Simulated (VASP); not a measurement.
Crystal: ZrO2.

```xyz
12
Lattice="5.2600 0.0000 0.0000 0.0000 5.0680 0.0000 0.0000 0.0000 5.0770" Properties=species:S:1:pos:R:3 pbc="T T T"
Zr    2.7878    3.7148    1.2692
Zr    2.4722    1.3532    3.8077
Zr    0.1578    1.3532    1.2692
Zr    5.1022    3.7148    3.8077
O     3.8345    2.3465    2.5385
O     1.4255    2.7215    0.0000
O     1.2045    2.7215    2.5385
O     4.0555    2.3465    0.0000
O     4.5289    4.7234    2.0003
O     0.7311    0.3446    4.5388
O     1.8989    0.3446    2.0003
O     3.3611    4.7234    4.5388
```

Measurements of this composition are mostly on another form, of space group No. 14.

Base run:

| Quantity | Value |
| --- | --- |
| Program | VASP 6.6.1 |
| Functional | PBE |
| Potentials or basis | VASP PAW PBE potentials, release 64 (Zr_sv, O) |
| Cutoff | 520 eV |
| k mesh | 4 × 4 × 4 |
| Occupations | fermi-dirac, width 0.05 eV |
| Spin | no spin polarisation |
| Hubbard terms | Zr d U = 4 eV |

Its results: band gap on the k mesh 4.55 eV, indirect (least direct gap 4.71 eV); pressure 16.1 GPa; largest force 0.390 eV/Å.

Task: After a change of settings the same cell gave: band gap on the k mesh 4.22 eV, indirect (least direct gap 4.34 eV); pressure 11.3 GPa; largest force 0.242 eV/Å. Which change was it?
A. hubbard terms from Zr d U = 4 eV to Zr d U = 2 eV
B. hubbard terms from Zr d U = 4 eV to none
C. hubbard terms from Zr d U = 4 eV to Zr d U = 8 eV

Result: A.

Wall times with 12 atoms in the input: PBE single point, 3.2 min; PBE+U single point (6 runs), 2.2 to 3.3 min each. They ran on one MPI rank of Intel Xeon 6975P-C (Granite Rapids). Launch command: `mpirun -np 1 vasp_std > vasp.out`. This isn't a like-for-like benchmark. The hosts were shared with other jobs.
